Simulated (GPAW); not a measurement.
Crystal: SnTe.

```
Te Sn
1.0
     0.00000    3.15085    3.15085
     3.15085    0.00000    3.15085
     3.15085    3.15085    0.00000
Te Sn
1 1
Direct
  0.50000 0.50000 0.50000
  0.00000 0.00000 0.00000
```

* Program: GPAW 26.7.0
* Task: relaxation of cell and atoms
* Functional: PBEsol
* Dispersion: D4
* Potentials or basis: PAW data sets generated in the run's folder for this functional
* Cutoff: 600 eV
* Basis: pw
* k mesh: 7 × 7 × 7
* Occupations: fermi-dirac, width 0.05 eV
* Spin: no spin polarisation

At the start: pressure -1.9 GPa; volume 31.28 Å³/atom.

Task: How do energy, volume and symmetry change on relaxing?

Result: Over 5 steps the energy falls by 7.3 meV/atom and the volume is 29.92 Å³/atom (-4.4 %); space group Fm-3m (No. 225, to 0.05 Å).

The path:
| step | energy change (eV) | largest force (eV/Å) | pressure (GPa) | volume (Å³) |
| --- | --- | --- | --- | --- |
| 1 | 0.0000 | 0.0000 | -1.87 | 62.56 |
| 2 | -0.0037 | 0.0000 | -1.63 | 62.22 |
| 3 | -0.0092 | 0.0000 | -1.19 | 61.59 |
| 4 | -0.0137 | 0.0000 | -0.55 | 60.75 |
| 5 | -0.0147 | 0.0000 | 0.20 | 59.84 |

Final structure:
```xyz
2
Lattice="0.0000 3.1044 3.1044 3.1044 0.0000 3.1044 3.1044 3.1044 0.0000" Properties=species:S:1:pos:R:3 pbc="T T T"
Te    3.1044    3.1044    3.1044
Sn    0.0000    0.0000    0.0000
```

Caveat: the real-space grid changes only in steps as the cell moves.

The PBEsol+D4 cell relaxation behind this (2 atoms in its input) needed 2.3 min (wall time) on one thread of Arm Neoverse V1. The host was shared with other jobs.
